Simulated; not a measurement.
Li3OCl (Pm-3m) under strain

Li3OCl (Pm-3m) from a database of computed structures, relaxed with r2SCAN. The symmetry is Pm-3m (No. 221, cubic); conventional cell a = 3.849 Å, 11.40 Å³ an atom. Li has 2 O at 1.92 Å and 4 Cl at 2.72 Å; Cl has 12 Li at 2.72 Å; O has 6 Li at 1.92 Å.

The axes x, y and z are those of this cell:
```xyz
5
Lattice="3.8490 0.0000 0.0000 0.0000 3.8490 0.0000 0.0000 0.0000 3.8490" Properties=species:S:1:pos:R:3 pbc="T T T"
Li    0.0000    1.9245    1.9245
Li    1.9245    0.0000    1.9245
Li    1.9245    1.9245    0.0000
Cl    0.0000    0.0000    0.0000
O     1.9245    1.9245    1.9245
```

Unstrained: PBE gives a direct gap of 4.888 eV at M. r2SCAN gives a direct gap of 5.607 eV at M. The HSE06 gap is direct at M: 6.431 eV. Meshes: PBE 6×6×6, r2SCAN 6×6×6, HSE06 4×4×4. Strains are changes of length per length, and xy shears are angles. After each strain the atoms were relaxed again with r2SCAN within the symmetry that the strain leaves, so tilts or polar shifts that break it weren't tested; points keep the names that they have in the unstrained zone. The values are computed, spin-unpolarised, and not measurements.

Changes of the least gap in eV (an overlap counts as a negative gap):

| strain | volume change (%) | space group | PBE | r2SCAN | HSE06 | energy rise, r2SCAN (meV/atom) |
| --- | --- | --- | --- | --- | --- | --- |
| xy shear, engineering strain (angle) +2.13 % | 0.0 | Cmmm | -0.039 | -0.040 | -0.038 | 0.8 |
| uniaxial +2.62 % along x | +2.6 | P4/mmm | -0.147 | -0.165 | -0.160 | 2.3 |
| uniaxial +2.59 % along y | +2.6 | P4/mmm | -0.145 | -0.163 | -0.159 | 2.2 |

Xy shear, engineering strain (angle) +2.13 %. HSE06: the gap goes from 6.431 to 6.393 eV (-0.038 eV); the edges move from M to M → M [(0, 1/2, 1/2)]; the M points, equivalent before, split by 31 meV, and the valence top lies at those like (1/2, 1/2, 0); least and direct gap lie within 0.04 eV, so its kind isn't settled. Stress change with r2SCAN, compression positive: xx +0.01, yy +0.01, zz +0.02, xy -1.06 GPa.

Uniaxial +2.62 % along x, other directions held. HSE06: the gap goes from 6.431 to 6.271 eV (-0.160 eV); it turns from direct (M) to indirect (M → M [(0, 1/2, 1/2)]); the M points, equivalent before, split by 31 meV, and the valence top lies at those like (1/2, 1/2, 0); the M points, equivalent before, split by 181 meV, and the conduction bottom lies at those like (0, 1/2, 1/2); least and direct gap lie within 0.04 eV, so its kind isn't settled. Stress change with r2SCAN, compression positive: xx -2.42, yy -0.83, zz -0.83 GPa.

Uniaxial +2.59 % along y, other directions held. HSE06: the gap goes from 6.431 to 6.272 eV (-0.159 eV); it turns from direct (M) to indirect (M → M [(1/2, 0, 1/2)]); the M points, equivalent before, split by 31 meV, and the valence top lies at those like (1/2, 1/2, 0); the M points, equivalent before, split by 179 meV, and the conduction bottom lies at those like (1/2, 0, 1/2); least and direct gap lie within 0.04 eV, so its kind isn't settled. Stress change with r2SCAN, compression positive: xx -0.82, yy -2.40, zz -0.82 GPa.

The meshes of the hybrids are coarse, so their gaps aren't converged to the digits shown.

Wall-clock times with 5 atoms in the input: PBE single point (4 runs), 0.69 to 1.2 s each; r2SCAN single point (4 runs), 1.5 to 2.9 s each; HSE06 single point (4 runs), 14 to 19 s each. They ran on 4 threads of Arm Neoverse V1. Launch command: `dft run input.yaml --threads 4 --pin off --max-ram 4608MiB --backend cpu --events-out ev --progress --plain --runs-dir out`. This isn't a like-for-like benchmark. The hosts were shared with other jobs. The program was a development build.
